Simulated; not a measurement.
SiS2: a jump of B

Computed with DFT PBE, scalar-relativistic, plane waves, PAW. (420 eV cutoff, 2×2×2 k-mesh, shifted by half a step, Gaussian smearing of 0.02 eV, no spin polarisation)

Host crystal, relaxed:

```cif
data_structure
_symmetry_space_group_name_H-M 'P 1'
_symmetry_Int_Tables_number 1
_cell_length_a 6.9782
_cell_length_b 6.9782
_cell_length_c 6.9782
_cell_angle_alpha 125.693
_cell_angle_beta 74.795
_cell_angle_gamma 132.753
_cell_volume 197.48
loop_
_atom_site_label
_atom_site_type_symbol
_atom_site_fract_x
_atom_site_fract_y
_atom_site_fract_z
_atom_site_occupancy
Si1 Si 0.75000 0.75000 0.00000 1
Si2 Si 0.25000 0.25000 0.00000 1
S1 S 0.89603 0.81856 0.71459 1
S2 S 0.10397 0.18144 0.28541 1
S3 S 0.60397 0.31856 0.92253 1
S4 S 0.39603 0.68144 0.07747 1
```

In a supercell of 24 host sites with charge +1, interstitial B hops to an equivalent place, moving 2.80 Å between the relaxed ends. Climbing-image nudged elastic band at fixed cell with images 0 (start) to 6 (end), the path measured over all atoms, converged to 0.05 eV/Å; the order of the saddle wasn't checked, and the small cell leaves errors of about a tenth of an eV.

Supercell rows in host cell vectors: 1 0 -1; 1 2 1; 1 0 1. B was set at (0.107, 0.607, 0.750) of the host cell.

At the relaxed start B has 1 S at 1.81 Å, 1 S at 1.84 Å, 1 S at 1.86 Å.

Problem. How high is the barrier, and where does the atom pass?

Solution. 1.17 eV at image 3, where B has 2 S at 2.29 Å, 2 S at 2.52 Å, 1 Si at 2.91 Å.

Cost: 1 run of about 49 core-minutes, on Intel Xeon Platinum 8488C (Sapphire Rapids) (shared hosts).